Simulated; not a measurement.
Space group P-3m1 (No. 164). a = 3.286 Å, b = 3.286 Å, c = 8.866 Å, α = 90.00°, β = 90.00°, γ = 120.00°
```csv
atom,site,symmetry,x,y,z
Ta,2d,3m.,0.6667,0.3333,0.8668
C,1a,-3m.,0.0000,0.0000,0.0000
S,2d,3m.,0.3333,0.6667,0.6860
```

Equation of state of this Ta$_{2}$CS$_{2}$ structure (not necessarily the ground state), with shape and atoms relaxed at each volume where symmetry leaves them free. It has no gap at any of these volumes. Theory: DFT r2SCAN, scalar-relativistic, plane waves, PAW.

Settings: cutoff 500 eV, Γ-centred mesh 12×12×4 on the computed 5-atom cell, Gaussian smearing of 0.10 eV; no spin polarisation.

```
V (Å³/atom) E − E(largest V) (meV/atom) P (GPa)
     15.583                         5.60     3.43
     16.080                        -1.29     1.32
     16.577                        -2.96     0.02
     17.075                        -1.96    -0.54
     17.572                         0.00    -0.66
```

Problem. Fit a third-order Birch–Murnaghan equation to E(V).

Solution. V0 = 16.57 Å³/atom, B0 = 29 GPa, B0' = 24.8. B0' is unusual or poorly fixed by this range.

Spin-orbit coupling is left out, which matters for the bands of heavy elements. The cell holds layers, and where no dispersion correction was added their binding is poorly described.

Wall-clock times with 5 atoms in the input, where recorded: r2SCAN cell relaxation, 1.8 min; r2SCAN fixed-volume relaxation (4 runs), 2 to 2.6 min each. They ran on one thread (processor not recorded). Each time covers all that its run computed. The program was a development build.
